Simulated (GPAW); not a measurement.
# Al in GPAW: the effect of target pressure

Crystal: Al.

```
Al
1.0
    -1.59122    1.59122    1.59122
     1.59122   -1.59122    1.59122
     1.59122    1.59122   -1.59122
Al
1
Direct
  0.00000 0.00000 0.00000
```

This isn't the form of Al at room conditions, which is fcc.

Alike in all runs:

| Item | Value |
| --- | --- |
| Program | GPAW 26.7.0 |
| Task | relaxation of cell and atoms |
| Functional | PBEsol |
| Potentials or basis | PAW data sets generated in the run's folder for this functional |
| Cutoff | 600 eV |
| Basis | pw |
| k mesh | 12 × 12 × 12 |
| Occupations | fermi-dirac, width 0.05 eV |
| Spin | no spin polarisation |

Each run relaxes the cell or the atoms first.

```tsv
target pressure	target pressure	relaxed volume (Å³/atom)
0 GPa	-	?
2 GPa	2 GPa	16.20
5 GPa	5 GPa	15.64
10 GPa	10 GPa	14.91
20 GPa	20 GPa	13.83
30 GPa	30 GPa	13.03
```

Problem. What does the run with target pressure 0 GPa give?

Solution. Relaxed volume 16.62 Å³/atom.

Worked out: In Murnaghan's law V^(-B') rises as a straight line in P. The other rows fit best with B' = 3.8, V0 = 16.60 Å³/atom and B0 = 76 GPa, which gives 16.60 Å³/atom at 0 GPa, against the run's 16.62.

Caveats: the real-space grid changes only in steps as the cell moves; the volume moved by over 15 % at a fixed basis, so the end points are rough (some runs).

Run times: 6 timed runs behind this (PBEsol cell relaxation) took 6.7 to 8.8 s of wall time each (median 7.9 s), on one thread of AMD EPYC 9R45 (Zen 5). The hosts were shared with other jobs.
